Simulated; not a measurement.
What moves the pressure of GaSb?

```yaml
crystal:
  lattice:
    - [0.00000, 3.05900, 3.05900]
    - [3.05900, 0.00000, 3.05900]
    - [3.05900, 3.05900, 0.00000]
  atoms:
    - { symbol: Ga, position: [0.00000, 0.00000, 0.00000] }
    - { symbol: Sb, position: [0.75000, 0.75000, 0.75000] }
```

Atoms are numbered in the order listed.

The cell is COD entry 9008847, as deposited and not checked against the literature; nothing was relaxed. It differs from other determinations.

All numbers below come from DFT, PBE, all-electron LAPW, scalar-relativistic.

The runs use a Γ-centred 12×12×12 k mesh, Fermi–Dirac smearing of 0.08 eV, basis error target 1 meV/atom, no spin polarisation.

Spin–orbit coupling is off unless a change turns it on.

In this reference run the pressure is 2.3 GPa (positive in compression). Each change below is made alone, on the same k mesh, with fractional coordinates held unless an atom is moved; x, y and z are the Cartesian axes.

**Question.** One change shifts the pressure by -1.1 GPa. Which?
A. no relativity
B. volume scaled by 0.98
C. functional pbesol
D. functional lda
E. functional r2scan
F. volume scaled by 1.02

**Answer.** F. The others give: no relativity, +0.6 GPa; volume scaled by 0.98, +1.2 GPa; functional r2scan, -1.9 GPa; functional pbesol, -2.5 GPa; functional lda, -4.1 GPa.

Run times: 7 timed runs behind this (inputs of 2 atoms) took 32 to 63 s of wall time each (median 49 s), on one thread of Arm Neoverse V1 or Arm Neoverse V2. Launch command: `dft run input.yaml --threads 1 --pin off --max-ram 2048MiB --backend cpu --events-out ev --progress --plain --runs-dir out`. The hosts were shared with other jobs. The program was a development build.
